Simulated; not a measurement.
ScF3 under changes of volume

One of the cells (16.150 Å³/atom); the others are scaled copies at fixed shape and fractional positions:

```
CELL_PARAMETERS angstrom
4.01245 0.00000 0.00000
0.00000 4.01245 0.00000
0.00000 0.00000 4.01245
ATOMIC_POSITIONS crystal
Sc 0.00000 0.00000 0.00000
F 0.00000 0.00000 0.50000
F 0.00000 0.50000 0.00000
F 0.50000 0.00000 0.00000
```

- Program: an electronic-structure code
- Functional: PBEsol
- Dispersion: D4
- Potentials or basis: built-in PAW
- Cutoff: 420 eV (not typed: the program's choice for these potentials)
- k mesh: 7 × 7 × 7
- Occupations: fermi-dirac, width 0.05 eV
- Spin: no spin polarisation

```csv
volume (Å³/atom),energy over the lowest point (meV/atom),pressure (GPa),gap on the mesh (eV)
15.181,?,?,?
15.504,8.33,4.3,6.53
15.827,2.00,2.0,6.43
16.150,0.00,0.0,6.32
16.473,1.97,-1.9,6.22
16.796,7.45,-3.6,6.12
17.119,16.26,-5.1,6.02
```

What does the run at 15.181 Å³/atom give?

Energy over the lowest point 19.70 meV/atom; pressure 6.9 GPa; gap on the mesh 6.64 eV.

Worked out: A Birch-Murnaghan fit of order 3 (a polynomial in V^(-2/3)) to the other rows has its minimum at 16.15 Å³/atom with B0 = V·E''(V) = 98 GPa and B' = 3.7. It gives 19.41 meV/atom at 15.181 Å³/atom, against the run's 19.70, and -dE/dV = 6.8 GPa, against 6.9. A straight line through the other rows of the gap, of slope -5.16 eV per unit of ln V, extrapolates to 6.64 eV, against the run's 6.64.

Energies are extrapolated to zero smearing.

Caveats: odd divisions of the mesh miss points on the zone boundary, where band edges often lie, so the gap on the mesh can be too wide; the PAW data sets come from PBE, with cores solved anew for the run's functional, which leaves a small shift of forces and pressure.

A mesh can miss the band edges.

Timing: 7 timed runs behind this (PBEsol+D4 single point; inputs of 4 atoms) needed 0.79 to 1.1 s of wall time each (median 0.84 s), on 2 threads of Arm Neoverse V2. Launch command: `dft run input.yaml --threads 2 --pin off --max-ram 5120MiB --backend cpu --events-out ev --progress --plain --runs-dir out`. The hosts were shared with other jobs. The program was a development build.
